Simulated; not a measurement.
A run of the program:

input.yaml

```yaml
crystal:
  lattice:
    - [3.4762295762, 0.0, 0.0]
    - [-1.7381147881, 3.0105031223, 0.0]
    - [0.0, 0.0, 4.148076]
  atoms:
    - { symbol: Cd, position: [0.0, 0.0, 0.0] }
    - { symbol: O, position: [0.3333333333, 0.6666666667, 0.244219] }
    - { symbol: O, position: [0.6666666667, 0.3333333333, 0.755781] }
kpoints:
  mp_grid: { grid: [9, 9, 7] }
  band_path:
    path:
      - [0.0, 0.0, 0.0]
      - [0.5, 0.0, 0.0]
      - [0.3333333333, 0.3333333333, 0.0]
      - [0.0, 0.0, 0.0]
      - [0.0, 0.0, 0.5]
      - [0.5, 0.0, 0.5]
      - [0.3333333333, 0.3333333333, 0.5]
      - [0.0, 0.0, 0.5]
    npoints: 10
scf:
  occupations: { method: fermi_dirac, width: 0.05 }
hamiltonian:
  xc: pbesol
  pseudopotentials:
    kind: all_electron
    lapw: { basis_error: 0.002 }
    relativity: none
output:
  forces: true
  stress: true
  eigenvalues: true
```

Potentials or basis: all-electron LAPW, non-relativistic.

The run is started by

```sh
$ dft run input.yaml --threads 2 --pin off --max-ram 8192MiB --backend cpu --events-out ev --progress --plain --runs-dir out
```

Hardware: 2 threads of Arm Neoverse V2, on a shared host.

Problem. Estimate the wall time of this run.

Solution. Run time: 16 s on 2 threads of Arm Neoverse V2, with other jobs on the host, peak memory 0.44 GiB. Counts: scf iterations 10, plane waves 527, k points 69, bands 28.
